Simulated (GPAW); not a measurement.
# Pd (Im-3m) in GPAW: relaxation of cell and atoms with PBEsol+D4

Aim: the relaxation of cell and atoms of Pd with PBEsol+D4.

All numbers are computed with GPAW 26.7.0; they aren't measurements. Logs are shortened: lines on timing, memory, paths and dates and some standing lists are left out, and cuts for length are marked. The log counts tension as positive stress, the text compression.

## (1) The structure

It takes space group Im-3m (No. 229, cubic). Conventional cell: a = 3.145 Å, b = 3.145 Å, c = 3.145 Å, α = 90.00°, β = 90.00°, γ = 90.00°. Pd (site symmetry m-3m) has 8 Pd at 2.72 Å as nearest neighbours.

This isn't the form of Pd at room conditions, which is fcc.

## (2) Relaxation of cell and atoms, PBEsol+D4

run.py

```python
from ase import Atoms
from ase.calculators.mixing import SumCalculator
from ase.filters import FrechetCellFilter
from ase.io import write
from ase.optimize import BFGS
from dftd4.ase import DFTD4
from gpaw import GPAW, PW, setup_paths

setup_paths.insert(0, '.')

atoms = Atoms(['Pd'],
              cell=[[-1.572281, 1.572281, 1.572281],
                    [1.572281, -1.572281, 1.572281],
                    [1.572281, 1.572281, -1.572281]],
              scaled_positions=[[0.0, 0.0, 0.0]],
              pbc=True)

calc = GPAW(mode=PW(600),
            xc='PBEsol',
            kpts={'size': (12, 12, 12), 'gamma': True},
            occupations={'name': 'fermi-dirac', 'width': 0.05},
            nbands=17,
            convergence={'density': 1e-05, 'forces': 0.0001},
            maxiter=150,
            txt='gpaw.txt')
atoms.calc = SumCalculator([calc, DFTD4(method='pbesol')])
opt = BFGS(FrechetCellFilter(atoms), trajectory='relax.traj', logfile='-')
done = opt.run(fmax=0.02, steps=60)
calc.write('gs.gpw')
write('result.traj', atoms)
print('Converged:', done)
print('Cell:', atoms.cell.cellpar().round(4))
print('Volume:', round(atoms.get_volume(), 4))
print(atoms.get_scaled_positions().round(5))
```

Potentials or basis: PAW data sets generated in the run's folder for this functional, pw.

Launch:

```sh
> gpaw-setup -f PBEsol Pd
> OMP_NUM_THREADS=1 python run.py
```

gpaw.txt:

```text
__  _  _
 | _ |_)|_||  |
 |__||  | ||/\| - 26.7.0

Input parameters:
  mode=PW(ecut=600.0),
  convergence={'density': 1e-05, 'forces': 0.0001},
  kpts=MonkhorstPack(size=(12, 12, 12), gamma=True),
  maxiter=150,
  nbands=17,
  occupations=Occupations(name='fermi-dirac', width=0.05),
  xc=XC(name='PBEsol')

Diagonalizing LCAO Hamiltonian
Converting LCAO to pw mode

       Pd

Atoms  # Å, Bohr magnetons
|   | symbol |        x |        y |        z |    initial magnetic moments |
|---|--------|----------|----------|----------|-----------------------------|
| 0 |     Pd | 0.000000 | 0.000000 | 0.000000 | ( 0.0000,  0.0000,  0.0000) |

Unit cell  # Å
| periodic |         x |         y |         z |  lengths |     angles |
|----------|-----------|-----------|-----------|----------|------------|
|      yes | -1.572281 |  1.572281 |  1.572281 | 2.723271 | 109.471221 |
|      yes |  1.572281 | -1.572281 |  1.572281 | 2.723271 | 109.471221 |
|      yes |  1.572281 |  1.572281 | -1.572281 | 2.723271 | 109.471221 |

Number of symmetries: 48
Symmetry operations  # r_c * U_cc + t_c -> r_c
|    | kind |            matrix            |
|----|------|------------------------------|
|  0 |  σ   |  1, 1, 1,  0, 0,-1,  0,-1, 0 |
|  1 |  C4  |  1, 1, 1,  0, 0,-1, -1, 0, 0 |
|  2 |  C2  |  1, 1, 1,  0,-1, 0,  0, 0,-1 |
|  3 |  S6  |  1, 1, 1,  0,-1, 0, -1, 0, 0 |
|  4 |  S6  |  1, 1, 1, -1, 0, 0,  0, 0,-1 |
|  5 |  C4  |  1, 1, 1, -1, 0, 0,  0,-1, 0 |
|  6 |  E   |  1, 0, 0,  0, 1, 0,  0, 0, 1 |
|  7 |  σ   |  1, 0, 0,  0, 1, 0, -1,-1,-1 |
|  8 |  σ   |  1, 0, 0,  0, 0, 1,  0, 1, 0 |
[... 204 lines left out ...]
Stress tensor  # eV/Ang^3
|         x |         y |         z |
|-----------|-----------|-----------|
|  0.060016 |  0.000000 | -0.000000 |
|  0.000000 |  0.060016 | -0.000000 |
| -0.000000 | -0.000000 |  0.060016 |

Forces  # eV/Ang
|       x |       y |       z |
|---------|---------|---------|
| 0.00000 | 0.00000 | 0.00000 |  # Pd   0

Interpolating wave functions to new cell

       Pd

Atoms  # Å, Bohr magnetons
|   | symbol |        x |         y |         z |    initial magnetic moments |
|---|--------|----------|-----------|-----------|-----------------------------|
| 0 |     Pd | 0.000000 | -0.000000 | -0.000000 | ( 0.0000,  0.0000,  0.0000) |

Unit cell  # Å
| periodic |         x |         y |         z |  lengths |     angles |
|----------|-----------|-----------|-----------|----------|------------|
|      yes | -1.545834 |  1.545834 |  1.545834 | 2.677462 | 109.471221 |
|      yes |  1.545834 | -1.545834 |  1.545834 | 2.677462 | 109.471221 |
|      yes |  1.545834 |  1.545834 | -1.545834 | 2.677462 | 109.471221 |

Number of symmetries: 48
Symmetry operations  # r_c * U_cc + t_c -> r_c
|    | kind |            matrix            |
|----|------|------------------------------|
|  0 |  σ   |  1, 1, 1,  0, 0,-1,  0,-1, 0 |
|  1 |  C4  |  1, 1, 1,  0, 0,-1, -1, 0, 0 |
|  2 |  C2  |  1, 1, 1,  0,-1, 0,  0, 0,-1 |
|  3 |  S6  |  1, 1, 1,  0,-1, 0, -1, 0, 0 |
|  4 |  S6  |  1, 1, 1, -1, 0, 0,  0, 0,-1 |
|  5 |  C4  |  1, 1, 1, -1, 0, 0,  0,-1, 0 |
|  6 |  E   |  1, 0, 0,  0, 1, 0,  0, 0, 1 |
|  7 |  σ   |  1, 0, 0,  0, 1, 0, -1,-1,-1 |
|  8 |  σ   |  1, 0, 0,  0, 0, 1,  0, 1, 0 |
[... 204 lines left out ...]
Stress tensor  # eV/Ang^3
|         x |         y |         z |
|-----------|-----------|-----------|
|  0.006566 | -0.000000 | -0.000000 |
| -0.000000 |  0.006566 | -0.000000 |
| -0.000000 | -0.000000 |  0.006566 |

Forces  # eV/Ang
|       x |       y |        z |
|---------|---------|----------|
| 0.00000 | 0.00000 | -0.00000 |  # Pd   0

Interpolating wave functions to new cell

       Pd

Atoms  # Å, Bohr magnetons
|   | symbol |        x |        y |        z |    initial magnetic moments |
|---|--------|----------|----------|----------|-----------------------------|
| 0 |     Pd | 0.000000 | 0.000000 | 0.000000 | ( 0.0000,  0.0000,  0.0000) |

Unit cell  # Å
| periodic |         x |         y |         z |  lengths |     angles |
|----------|-----------|-----------|-----------|----------|------------|
|      yes | -1.534405 |  1.534405 |  1.534405 | 2.657668 | 109.471221 |
|      yes |  1.534405 | -1.534405 |  1.534405 | 2.657668 | 109.471221 |
|      yes |  1.534405 |  1.534405 | -1.534405 | 2.657668 | 109.471221 |

Number of symmetries: 48
Symmetry operations  # r_c * U_cc + t_c -> r_c
|    | kind |            matrix            |
|----|------|------------------------------|
|  0 |  σ   |  1, 1, 1,  0, 0,-1,  0,-1, 0 |
|  1 |  C4  |  1, 1, 1,  0, 0,-1, -1, 0, 0 |
|  2 |  C2  |  1, 1, 1,  0,-1, 0,  0, 0,-1 |
|  3 |  S6  |  1, 1, 1,  0,-1, 0, -1, 0, 0 |
|  4 |  S6  |  1, 1, 1, -1, 0, 0,  0, 0,-1 |
|  5 |  C4  |  1, 1, 1, -1, 0, 0,  0,-1, 0 |
|  6 |  E   |  1, 0, 0,  0, 1, 0,  0, 0, 1 |
|  7 |  σ   |  1, 0, 0,  0, 1, 0, -1,-1,-1 |
|  8 |  σ   |  1, 0, 0,  0, 0, 1,  0, 1, 0 |
[... 204 lines left out ...]
Stress tensor  # eV/Ang^3
|         x |         y |         z |
|-----------|-----------|-----------|
| -0.022064 |  0.000000 |  0.000000 |
|  0.000000 | -0.022064 | -0.000000 |
|  0.000000 | -0.000000 | -0.022064 |

Forces  # eV/Ang
|        x |       y |       z |
|----------|---------|---------|
| -0.00000 | 0.00000 | 0.00000 |  # Pd   0

Interpolating wave functions to new cell

       Pd

Atoms  # Å, Bohr magnetons
|   | symbol |         x |        y |        z |    initial magnetic moments |
|---|--------|-----------|----------|----------|-----------------------------|
| 0 |     Pd | -0.000000 | 0.000000 | 0.000000 | ( 0.0000,  0.0000,  0.0000) |

Unit cell  # Å
| periodic |         x |         y |         z |  lengths |     angles |
|----------|-----------|-----------|-----------|----------|------------|
|      yes | -1.535789 |  1.535789 |  1.535789 | 2.660065 | 109.471221 |
|      yes |  1.535789 | -1.535789 |  1.535789 | 2.660065 | 109.471221 |
|      yes |  1.535789 |  1.535789 | -1.535789 | 2.660065 | 109.471221 |

Number of symmetries: 48
Symmetry operations  # r_c * U_cc + t_c -> r_c
|    | kind |            matrix            |
|----|------|------------------------------|
|  0 |  σ   |  1, 1, 1,  0, 0,-1,  0,-1, 0 |
|  1 |  C4  |  1, 1, 1,  0, 0,-1, -1, 0, 0 |
|  2 |  C2  |  1, 1, 1,  0,-1, 0,  0, 0,-1 |
|  3 |  S6  |  1, 1, 1,  0,-1, 0, -1, 0, 0 |
|  4 |  S6  |  1, 1, 1, -1, 0, 0,  0, 0,-1 |
|  5 |  C4  |  1, 1, 1, -1, 0, 0,  0,-1, 0 |
|  6 |  E   |  1, 0, 0,  0, 1, 0,  0, 0, 1 |
|  7 |  σ   |  1, 0, 0,  0, 1, 0, -1,-1,-1 |
|  8 |  σ   |  1, 0, 0,  0, 0, 1,  0, 1, 0 |
[... 203 lines left out ...]
Stress tensor  # eV/Ang^3
|         x |         y |         z |
|-----------|-----------|-----------|
| -0.018403 |  0.000000 | -0.000000 |
|  0.000000 | -0.018403 |  0.000000 |
| -0.000000 |  0.000000 | -0.018403 |

Forces  # eV/Ang
|       x |        y |        z |
|---------|----------|----------|
| 0.00000 | -0.00000 | -0.00000 |  # Pd   0

# Writing to gs.gpw (mode='')
```

stdout:

```text
Step          Energy          fmax
BFGS:    0       -4.790022        1.187486
BFGS:    1       -4.830531        0.361364
BFGS:    2       -4.834236        0.049975
BFGS:    3       -4.834278        0.001654
Converged: True
Cell: [  2.6601   2.6601   2.6601 109.4712 109.4712 109.4712]
Volume: 14.4895
[[0. 0. 0.]]
```

Run time: 27 s. Hardware: 1 thread of Intel Xeon 6975P-C (Granite Rapids), shared host; peak memory 0.19 GiB.

What came out:

- Free energy: -4.8388 eV
- Relaxed volume: 14.49 Å³/atom
- Relaxed cell: a = 2.660 Å, b = 2.660 Å, c = 2.660 Å, α = 109.47°, β = 109.47°, γ = 109.47°
- Space group after relaxing (to 0.05 Å): Im-3m (No. 229)
- Energy gained by relaxing: 44.3 meV/atom
- Ionic steps: 4
- Pressure after relaxing: 0.0 GPa
- Band gap on the k mesh: none (metal or under the smearing width)
- Dispersion energy per atom: -0.291 eV

The path:
| step | energy change (eV) | largest force (eV/Å) | pressure (GPa) | volume (Å³) |
| --- | --- | --- | --- | --- |
| 1 | 0.0000 | 0.0000 | -12.24 | 15.55 |
| 2 | -0.0405 | 0.0000 | -3.92 | 14.78 |
| 3 | -0.0442 | 0.0000 | 0.55 | 14.45 |
| 4 | -0.0443 | 0.0000 | -0.02 | 14.49 |

Final structure:
```
Pd
1.0
    -1.53579    1.53579    1.53579
     1.53579   -1.53579    1.53579
     1.53579    1.53579   -1.53579
Pd
1
Direct
  0.00000 0.00000 0.00000
```

Caveat: the real-space grid changes only in steps as the cell moves; pairwise dispersion overbinds metals, which lowers pressure and volume.
